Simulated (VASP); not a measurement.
A run of VASP 6.6.1 is set up as follows.

INCAR

```
SYSTEM = KNaCl2
PREC = Accurate
ENCUT = 520
EDIFF = 1E-7
ISMEAR = 1
SIGMA = 0.06802846561497
LREAL = .FALSE.
LASPH = .TRUE.
NELM = 100
ALGO = Fast
ISIF = 2
LWAVE = .FALSE.
LCHARG = .FALSE.
GGA = PE
NBANDS = 23
```

KPOINTS

```
regular mesh
0
G
  3 3 3
  0 0 0
```

File POSCAR:

```
KNaCl2
1.0
    2.0863204489      1.2045376728      6.9494889109
   -2.0863204489      1.2045376728      6.9494889109
    0.0000000000     -2.4090753456      6.9494889109
K Na Cl
1 1 2
Direct
    0.5000000000      0.5000000000      0.5000000000
    0.0000000000      0.0000000000      0.0000000000
    0.7404658000      0.7404658000      0.7404658000
    0.2595342000      0.2595342000      0.2595342000
```

Potentials or basis: VASP PAW PBE potentials, release 64 (K_sv, Na_pv, Cl).

Command:

```console
$ cat potpaw_PBE.64/K_sv/POTCAR potpaw_PBE.64/Na_pv/POTCAR potpaw_PBE.64/Cl/POTCAR > POTCAR
$ mpirun -np 1 vasp_std > vasp.out
```

Question: Estimate the band gap on the k mesh.

Answer: 5.12 eV, direct.

Question: Estimate the largest force.

Answer: 0.025 eV/Å.

Question: What does it give for the pressure?

Answer: 1.1 GPa.

Stress tensor (GPa, compression positive):
```
1.18 0.00 0.00
0.00 1.18 0.00
0.00 0.00 0.97
```

Caveat: the k mesh is coarse (spacing up to 0.59 Å⁻¹), so the values aren't converged. A hybrid or GW would open this gap; PBE tends to underestimate it.

Time and hardware: the PBE single point behind this (4 atoms in its input) took 75 s of wall time on one MPI rank of AMD EPYC 9R14 (Zen 4). The host was shared with other jobs.
